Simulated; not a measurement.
# SnS2: zone-centre modes at -1 GPa

Method: DFT LDA, scalar-relativistic, plane waves, PAW. Plane waves to 420 eV; Γ-centred k mesh 12×12×6; fixed occupations. No spin polarisation. Phonons by linear response, acoustic sum rule imposed.

The cell, relaxed at -1 GPa:
```
CELL_PARAMETERS angstrom
3.64304 0.00000 0.00000
-1.82152 3.15497 0.00000
0.00000 0.00000 5.97421
ATOMIC_POSITIONS crystal
Sn 0.00000 0.00000 0.00000
S 0.66667 0.33333 0.24551
S 0.33333 0.66667 0.75449
```

The crystal is built of layers and no dispersion correction was added, so the binding between them is poorly described, and with it their spacing and whatever depends on it. The run warned that the force constants aren't converged on this k mesh, so the frequencies and all that is formed from them are rough.

(1) Is this structure stable against zone-centre distortions?

(2) List the optical modes at Γ (i marks imaginary ones).

Results:

(1) Yes, at Γ: no optical mode is imaginary. Strains and other wave vectors aren't tested by this run.

(2)
```tsv
frequency (cm⁻¹)	degeneracy	IR intensity of the level ((D/Å)²/amu)
203	2	0.00
204	2	26.66
303	1	0.00
337	1	1.68
```

Cost: 1 run of about 2.9 core-minutes, on Intel Xeon Platinum 8488C (Sapphire Rapids) (shared hosts).